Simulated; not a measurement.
## Mo3S4 stretched along one axis: stress

Cell: a structure deposited in the COD whose atoms were relaxed with PBE, the cell held.

```
Mo S
1.0
     4.60000    2.65581    3.62667
    -4.60000    2.65581    3.62667
     0.00000   -5.31162    3.62667
Mo S
6 8
Direct
  0.21195 0.40548 0.55092
  0.55092 0.21195 0.40548
  0.40548 0.55092 0.21195
  0.78805 0.59452 0.44908
  0.44908 0.78805 0.59452
  0.59452 0.44908 0.78805
  0.21936 0.21936 0.21936
  0.78064 0.78064 0.78064
  0.38722 0.13177 0.73567
  0.73567 0.38722 0.13177
  0.13177 0.73567 0.38722
  0.61278 0.86823 0.26433
  0.26433 0.61278 0.86823
  0.86823 0.26433 0.61278
```

Sites (sets of like atoms) are named by element and the number of their first atom in this list.

All values are calculated (DFT, PBE, plane waves and PAW, scalar-relativistic, 420 eV cutoff, Γ-centred 6×6×6 k-points, Fermi–Dirac smearing 0.05 eV), not measured.

The cell is stretched along z (the third Cartesian axis of the run's cell), x and y held, and the ions relax again each time. Tension counts as positive.

```
strain along z (%)  stress along z (GPa)  stress along x (GPa)
                -3                  -5.5                  -4.1
                -2                  -4.3                  -3.3
                -1                  -3.2                  -2.6
                 0                  -2.2                  -2.0
                +1                     ?                     ?
                +2                   0.0                  -0.9
                +3                   1.1                  -0.4
```

Q: Estimate the row at +1 % from the others.

A: stress along z (GPa): -1.0; stress along x (GPa): -1.4. Worked: parabolas through the other 6 rows give -1.1 and -1.4 GPa at +1 %. Their slopes at zero strain are 109 GPa (the stiffness along z) and 62 GPa (the coupling of z to x). They hold at this cell, where the calculated pressure is 2.1 GPa, and with no gap in the run.

All values belong to this cell and structure model.

Run times: 7 timed runs behind this (inputs of 14 atoms) took 46 to 70 s of wall time each (median 60 s), on 4 threads of Intel Xeon Platinum 8259CL (Skylake/Cascade Lake). Launch command: `dft run input.yaml --threads 4 --pin off --max-ram 8192MiB --backend cpu --events-out ev --progress --plain --runs-dir out`. The hosts were shared, and the program was a development build.
